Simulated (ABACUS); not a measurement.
## BaC2 under changes of volume

One of the cells (23.530 Å³/atom); the others are scaled copies at fixed shape and fractional positions:

```xyz
3
Lattice="-2.2035 2.2035 3.6345 2.2035 -2.2035 3.6345 2.2035 2.2035 -3.6345" Properties=species:S:1:pos:R:3 pbc="T T T"
Ba    0.0000    0.0000    0.0000
C     0.0000    0.0000    3.0020
C     0.0000    0.0000    4.2670
```

The cell comes from a database or a generator and needn't be the stable form of this composition.

- Program: ABACUS 3.10.1
- Functional: PBEsol
- Potentials or basis: PseudoDojo NC SR 0.4.1 PBEsol standard
- Cutoff: 1116 eV
- Density cutoff: 4463 eV
- Basis: plane waves
- k mesh: 9 × 9 × 9
- Occupations: fermi-dirac, width 0.05 eV
- Spin: no spin polarisation

```tsv
volume (Å³/atom)	energy over the lowest point (meV/atom)	pressure (GPa)	gap on the mesh (eV)	largest force (eV/Å)
22.118	4.83	2.3	1.40	1.941
22.589	0.20	0.8	1.45	1.283
23.059	0.00	-0.7	1.51	0.664
23.530	3.80	-2.0	1.56	0.082
24.000	11.19	-3.1	1.60	0.464
24.471	21.84	-4.2	1.64	0.978
24.942	?	?	?	?
```

Task: What does the run at 24.942 Å³/atom give?

Result: Energy over the lowest point 35.42 meV/atom; pressure -5.1 GPa; gap on the mesh 1.68 eV; largest force 1.461 eV/Å.

Worked out: A Birch-Murnaghan fit of order 3 (a polynomial in V^(-2/3)) to the other rows has its minimum at 22.84 Å³/atom with B0 = V·E''(V) = 69 GPa and B' = 4.0 at fixed shape and positions, which overstates the stiffness. It gives 35.43 meV/atom at 24.942 Å³/atom, against the run's 35.42, and -dE/dV = -5.1 GPa, against -5.1. A straight line through the other rows of the gap, of slope 2.4 eV per unit of ln V, extrapolates to 1.69 eV, against the run's 1.68.

Energies are extrapolated to zero smearing.

Caveats: this release of the barium file is off; spin-orbit coupling is left out, which moves the levels of the heavy elements; an odd mesh through Γ misses points on the zone boundary, where band edges often lie; forces of over 1 eV/Å show positions far from the minimum, so gaps and moduli don't describe the material at rest (some runs).

Run times: 7 timed runs behind this (PBEsol equation of state; inputs of 3 atoms) took 35 to 48 s of wall time each (median 45 s), on 4 MPI ranks of Intel Xeon Platinum 8375C (Ice Lake). Launch command: `OMP_NUM_THREADS=1 mpirun -np 4 abacus > log`. The hosts were shared, so the times are rough.
